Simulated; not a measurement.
# TiAs (P6_3/mmc): notebook, part 2 of 2

Earlier steps stand in the parts before.

### Step 5. Band structure, r2SCAN, spin-orbit coupling, no magnetisation

File input.yaml:

```yaml
crystal:
  lattice:
    - [3.6801875022, 0.0, 0.0]
    - [-1.8400937511, 3.1871358676, 0.0]
    - [0.0, 0.0, 6.02366704]
  atoms:
    - { symbol: As, position: [0.3333333333, 0.6666666667, 0.25] }
    - { symbol: As, position: [0.6666666667, 0.3333333333, 0.75] }
    - { symbol: Ti, position: [0.0, 0.0, 0.0] }
    - { symbol: Ti, position: [0.0, 0.0, 0.5] }
hamiltonian:
  xc: r2scan
  pseudopotentials: { kind: paw_fr }
magnetization:
  noncollinear: true
  spin_orbit: true
kpoints:
  mp_grid: { grid: [6, 6, 4] }
  band_path:
    path:
      - [[0.0, 0.0, 0.0], [0.5, 0.0, 0.0], [0.3333333333, 0.3333333333, 0.0], [0.0, 0.0, 0.0], [0.0, 0.0, 0.5], [0.5, 0.0, 0.5], [0.3333333333, 0.3333333333, 0.5], [0.0, 0.0, 0.5]]
      - [[0.5, 0.0, 0.5], [0.5, 0.0, 0.0]]
      - [[0.3333333333, 0.3333333333, 0.0], [0.3333333333, 0.3333333333, 0.5]]
    npoints: 14
scf:
  occupations: { method: fermi_dirac, width: 0.05 }
  n_extra_bands: 10
output:
  forces: true
  stress: true
  eigenvalues: true
  fatbands: true
```

Potentials or basis: built-in PAW.

Command:

```
$ dft run input.yaml --threads 2 --pin off --max-ram 5632MiB --backend cpu --events-out ev --progress --plain --runs-dir out
```

The program printed:

```text
Warning: RAYON_NUM_THREADS=2 ignored (pool sized by the plan → 2); use --threads N
[... 86 lines left out ...]
--- Band table (eV; the first three rows and the last of 21) ---
  k-point 0: bands = ["-46.4998", "-46.4998", "-46.4704", "-46.4704", "-23.2139", "-23.2139", "-23.2069", "-23.2069", "-23.2060", "-23.2060", "-23.1948", "-23.1948", "-22.5145", "-22.5145", "-22.5082", "-22.5082", "-22.5001", "-22.5001", "-22.4787", "-22.4787", "-22.4749", "-22.4749", "-22.4621", "-22.4621", "-22.1189", "-22.1189", "-22.0668", "-22.0668", "-21.5287", "-21.5287", "-21.5063", "-21.5063", "-21.4883", "-21.4883", "-21.2908", "-21.2908", "-0.1353", "-0.1353", "2.0720", "2.0720", "7.0210", "7.0210", "10.1700", "10.1700", "10.2744", "10.2744", "11.8985", "11.8985", "13.2200", "13.2200", "13.2254", "13.2254", "13.2797", "13.2797", "13.3041", "13.3041", "13.7472", "13.7472", "14.1245", "14.1245", "14.1514", "14.1514", "14.9784", "14.9784"]
  k-point 1: bands = ["-46.4955", "-46.4955", "-46.4747", "-46.4747", "-23.2128", "-23.2128", "-23.2072", "-23.2072", "-23.2052", "-23.2052", "-23.1966", "-23.1966", "-22.5127", "-22.5127", "-22.5082", "-22.5082", "-22.4969", "-22.4969", "-22.4818", "-22.4818", "-22.4733", "-22.4733", "-22.4642", "-22.4642", "-22.1089", "-22.1089", "-22.0723", "-22.0723", "-21.5227", "-21.5227", "-21.4942", "-21.4942", "-21.4786", "-21.4786", "-21.3258", "-21.3258", "0.0953", "0.0953", "1.5896", "1.5896", "7.8447", "7.8447", "10.4069", "10.4069", "10.5106", "10.5106", "11.3692", "11.3692", "12.1873", "12.1873", "12.2755", "12.2755", "13.3938", "13.3938", "13.3959", "13.3959", "13.7480", "13.7480", "14.3239", "14.3239", "14.3449", "14.3449", "15.6013", "15.6013"]
  k-point 2: bands = ["-46.4851", "-46.4851", "-46.4851", "-46.4851", "-23.2101", "-23.2101", "-23.2101", "-23.2101", "-23.2009", "-23.2009", "-23.2009", "-23.2009", "-22.5095", "-22.5095", "-22.5095", "-22.5095", "-22.4894", "-22.4894", "-22.4894", "-22.4894", "-22.4689", "-22.4689", "-22.4689", "-22.4689", "-22.0884", "-22.0884", "-22.0884", "-22.0884", "-21.5084", "-21.5084", "-21.5084", "-21.5084", "-21.4058", "-21.4058", "-21.4058", "-21.4058", "0.7372", "0.7372", "0.7372", "0.7372", "9.6377", "9.6377", "9.6377", "9.6377", "11.1010", "11.1010", "11.1010", "11.1010", "11.2006", "11.2006", "11.2006", "11.2006", "13.8460", "13.8460", "13.8460", "13.8460", "13.8475", "13.8475", "13.8475", "13.8475", "14.3798", "14.3798", "14.3798", "14.3798"]
  k-point 20: bands = ["-46.4801", "-46.4801", "-46.4801", "-46.4801", "-23.2125", "-23.2125", "-23.2109", "-23.2109", "-23.1967", "-23.1967", "-23.1956", "-23.1956", "-22.5399", "-22.5399", "-22.4959", "-22.4959", "-22.4828", "-22.4828", "-22.4739", "-22.4739", "-22.4669", "-22.4669", "-22.4613", "-22.4613", "-22.1478", "-22.1478", "-22.0978", "-22.0978", "-21.5696", "-21.5696", "-21.5536", "-21.5536", "-21.3945", "-21.3945", "-21.3897", "-21.3897", "2.1628", "2.1628", "2.1713", "2.1713", "8.3476", "8.3476", "8.4091", "8.4091", "9.1187", "9.1187", "9.2363", "9.2363", "10.4036", "10.4036", "10.4321", "10.4321", "13.7188", "13.7188", "13.7230", "13.7230", "14.3429", "14.3429", "14.3525", "14.3525", "15.1955", "15.1955", "15.2111", "15.2111"]
```

Run time: 2.6 min. Hardware: 2 threads of Intel Xeon at 2.50GHz (Skylake/Cascade Lake), shared host; peak memory 1.1 GiB.

What came out:

| Quantity | Value |
| --- | --- |
| Free energy | -14734.6108 eV |
| Pressure | -0.3 GPa |
| Band gap on the k mesh | none (metal or under the smearing width) |

Stress tensor (GPa, compression positive):
```
-0.55  0.00  0.00
 0.00 -0.55  0.00
 0.00  0.00  0.31
```

Levels at the corners of the path, in eV from the Fermi level:
```
point  band 50  band 51  band 52  band 53  band 54  band 55  band 56  band 57  band 58  band 59
    Γ    -0.17    -0.17    -0.17    -0.11    -0.11    -0.09    -0.09     0.35     0.35     0.73
    M    -3.18    -1.72    -1.72    -1.60    -1.60     0.66     0.66     1.00     1.00     1.14
    K    -3.44    -2.66    -2.66     0.25     0.25     0.89     0.89     0.94     0.94     1.09
    Γ    -0.17    -0.17    -0.17    -0.11    -0.11    -0.09    -0.09     0.35     0.35     0.73
    A    -2.19    -2.19    -2.19     0.45     0.45     0.45     0.45     0.45     0.45     0.45
    L    -2.58    -2.58    -2.58    -0.32    -0.32    -0.32    -0.32     1.28     1.28     1.28
    H    -2.99    -2.96    -2.96     0.33     0.33     0.33     0.33     0.95     0.95     0.96
    A    -2.19    -2.19    -2.19     0.45     0.45     0.45     0.45     0.45     0.45     0.45
    L    -2.58    -2.58    -2.58    -0.32    -0.32    -0.32    -0.32     1.28     1.28     1.28
    M    -3.18    -1.72    -1.72    -1.60    -1.60     0.66     0.66     1.00     1.00     1.14
    K    -3.44    -2.66    -2.66     0.25     0.25     0.89     0.89     0.94     0.94     1.09
    H    -2.99    -2.96    -2.96     0.33     0.33     0.33     0.33     0.95     0.95     0.96
```

Caveat: the PAW data sets come from PBE, with cores solved anew for the run's functional, which leaves a small shift of forces and pressure.

### Step 6. The runs side by side

| task | level | spin | k mesh | cutoff (eV) | atoms under strain | points for each segment of the path | gap on the mesh (eV) | pressure (GPa) |
| --- | --- | --- | --- | --- | --- | --- | --- | --- |
| elastic constants | PBE | off | 6 × 6 × 4 | 420 | relaxed | - | none | 1.0 |
| band structure | revPBE | off | 8 × 8 × 5 | 420 | - | 14 | none | 3.1 |
| band structure | BLYP | off | 8 × 8 × 5 | 420 | - | 14 | none | 6.6 |
| band structure | r2SCAN | SOC, no magnetisation | 6 × 6 × 4 | 500 | - | 14 | none | -0.3 |

Alike in all rows: potentials or basis built-in PAW; cell as given; smearing fermi-dirac 0.05 eV.

Every run on the cell as given and a fine mesh finds a metal. The pressure there spans -0.3 GPa (r2SCAN) to 6.6 GPa (BLYP); a positive pressure means that this level wants a larger cell, a negative one a smaller.

Caveats: the PAW data sets come from PBE, with cores solved anew for the run's functional, which leaves a small shift of forces and pressure (some runs); elastic constants of metals need much finer meshes, so these are rough (some runs).

Absolute energies hang on the potentials; compare differences alone.
